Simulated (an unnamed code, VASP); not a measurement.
Given: the input of a run of the unnamed code on TiS.

Contents of input.yaml:

```yaml
crystal:
  lattice:
    - [3.2452428001, 0.0, 0.0]
    - [-1.6226214001, 2.8104627064, 0.0]
    - [0.0, 0.0, 3.1954704386]
  atoms:
    - { symbol: Ti, position: [0.6666666667, 0.3333333333, 0.0] }
    - { symbol: S, position: [0.0, 0.0, 0.5] }
hamiltonian:
  xc: pbe
  pseudopotentials: { kind: paw }
kpoints:
  mp_grid: { grid: [9, 9, 8] }
scf:
  occupations: { method: fermi_dirac, width: 0.05 }
output:
  forces: true
  stress: true
  eigenvalues: true
```

Potentials or basis: unnamed-code PAW.

Launch:

```bash
$ dft run input.yaml --threads 1 --pin off --max-ram 3584MiB --backend cpu --events-out ev --progress --plain --runs-dir out
```

**Question.** Set up the same calculation for VASP 6.6.1. Potentials there: VASP PAW PBE potentials, release 64 (Ti_sv, S).

**Answer.** As run (the cutoff follows the program's own potentials):

Contents of INCAR:

```
  PREC = Accurate
  ENCUT = 520
  EDIFF = 1E-7
  ISMEAR = -1
  SIGMA = 0.05
  LREAL = F
  LASPH = T
  NELM = 60
  ALGO = Normal
  ISIF = 2
  LWAVE = F
  LCHARG = F
  GGA = PE
  NBANDS = 16
```

The input KPOINTS:

```
Automatic mesh
0
Gamma
  9 9 8
```

Contents of POSCAR:

```
TiS
1.0
    3.2452428001      0.0000000000      0.0000000000
   -1.6226214001      2.8104627064      0.0000000000
    0.0000000000      0.0000000000      3.1954704386
Ti S
1 1
Direct
    0.6666666667      0.3333333333      0.0000000000
    0.0000000000      0.0000000000      0.5000000000
```

Potentials or basis: VASP PAW PBE potentials, release 64 (Ti_sv, S).

Run with:

```bash
$ cat potpaw_PBE.64/Ti_sv/POTCAR potpaw_PBE.64/S/POTCAR > POTCAR
$ mpirun -np 1 vasp_std > vasp.out
```

Both were run:

|  | VASP | unnamed code | unnamed code less VASP |
| --- | --- | --- | --- |
| gap on the k mesh at the Fermi level (eV) | none | none | - |
| pressure (GPa) | 3.3 | 3.2 | -0.06 |
| largest component of the traceless stress (GPa) | 0.38 | 0.32 | -0.055 |

A gap of «none» marks a metal or a gap that the smearing closes. The functional is the same, so the differences come from potentials, cutoffs and numerics.

Cost of the runs:

- unnamed code: 1.6 s of wall time on 1 thread of an Intel Xeon at 2.3 GHz, started by `dft run input.yaml --threads 1 --pin off --max-ram 3584MiB --backend cpu --events-out ev --progress --plain --runs-dir out`.

Each time is that of a single run on a host shared with other jobs, which can slow it. A time includes anything else that the run computed. The unnamed code was a development build.
